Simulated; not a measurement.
Does AlGa3N4 in P-43m form from AlN and GaN?

Plane-wave DFT with scalar-relativistic PAW potentials, cutoff 420 eV, Γ-centred meshes chosen by cell and gap, Gaussian smearing with energies taken to zero width. Every cell was relaxed (cell and atoms) in a run of its own, within the symmetry of its start. Functional: LDA.

The ternary relaxed to P-43m, 8 atoms in the computed cell, a = 4.427 Å; sites (symmetry × multiplicity) Al -43m × 1, Ga -42.m × 3, N .3m × 4.

Total energies hold large constants for each element; a whole number of eV per atom of each element is taken off below, which cancels in a balanced reaction.

```csv
compound,lowest structure computed,structures tried,V (Å³/atom),gap on mesh (eV),"E (eV per formula unit, common shift removed)"
AlGa3N4,P-43m,1,10.85,2.56,-6.0548
AlN,P6_3mc,2,10.21,4.42,-2.8571
GaN,P6_3mc,3,11.05,2.13,-1.0947
```

Problem. Balance the reaction and work out its energy at 0 K.

Solution. The balance is AlN + 3 GaN → AlGa3N4. ΔE = 0.086 eV per formula unit, 10.8 meV/atom, and the volume changes by 0.0 %. This form of the ternary lies above these binaries, so at 0 K it is at best metastable, by at least this much: a few tens of meV per atom are within reach of entropy at synthesis temperatures (k_BT is 86 meV at 1000 K), though mixing entropy favours a disordered solid solution, not this ordered cell. Against the elements it is bound by 0.99 eV/atom, 92 times the size of this reaction energy: the binaries together are bound more strongly still, and stability is decided by the small difference. A lower form of a binary that wasn't tried would raise the value, and a lower form of the ternary would lower it.

Timing: 6 timed runs behind this needed 0.66 to 46 s of wall time each (median 17 s), on 1 to 4 threads of various AMD EPYC and Intel Xeon processors (where recorded). Some hosts were shared, and the program was a development build.
